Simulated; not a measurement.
## Structures of MgTe: which is lowest?

Plane-wave DFT with scalar-relativistic PAW potentials, cutoff 420 eV, Γ-centred meshes chosen by cell and gap, Gaussian smearing with energies taken to zero width. Every cell was relaxed (cell and atoms) in a run of its own, within the symmetry of its start. Functional: PBE.

Relaxed structures (starts from databases or built by putting these elements on another compound's sites):
A. Fm-3m, 2 atoms in the computed cell, a = 5.975 Å; sites (symmetry × multiplicity) Mg m-3m × 4, Te m-3m × 4; start: database
B. Pm-3m, 2 atoms in the computed cell, a = 3.716 Å; sites (symmetry × multiplicity) Mg m-3m × 1, Te m-3m × 1; start: built
C. P6_3mc, 4 atoms in the computed cell, a = 4.610 Å, c = 7.496 Å; sites (symmetry × multiplicity) Mg 3m. × 2, Te 3m. × 2; start: database
D. P6_3/mmc, 4 atoms in the computed cell, a = 4.234 Å, c = 6.878 Å; sites (symmetry × multiplicity) Mg -3m. × 2, Te -6m2 × 2; start: database

Task: Rank them by energy. Could pressure change the order?

Result:
| structure | group | E − E(lowest) (meV/atom) | V (Å³/atom) | gap on mesh (eV) |
| --- | --- | --- | --- | --- |
| C | P6_3mc | 0.0 | 34.49 | 2.37 |
| D | P6_3/mmc | 50 | 26.70 | 0.83 |
| A | Fm-3m | 65 | 26.67 | 0.45 |
| B | Pm-3m | 539 | 25.66 | 0.00 |

C is lowest, 50 meV/atom under D. D is denser by 7.79 Å³/atom, so pressure favours it: ΔE/ΔV, with ΔE in eV and 1 eV/Å³ = 160.2 GPa, gives about 1.0 GPa for equal enthalpy if both cells were rigid, a rough figure since the two compress differently. Other structures may lie lower than all of these, and vibrations aren't counted.

Spin-orbit coupling is left out, which matters for the bands of heavy elements.

Timing: 4 timed runs behind this (PBE cell relaxation; inputs of 2 to 4 atoms) took 6.3 to 67 s of wall time each, on 1 to 2 threads of various Arm Neoverse and Intel Xeon processors. Launch command of the longest: `dft run input.yaml --threads 1 --pin off --max-ram 2560MiB --backend cpu --events-out ev --progress --plain --runs-dir out`. The hosts were shared with other jobs. The program was a development build.
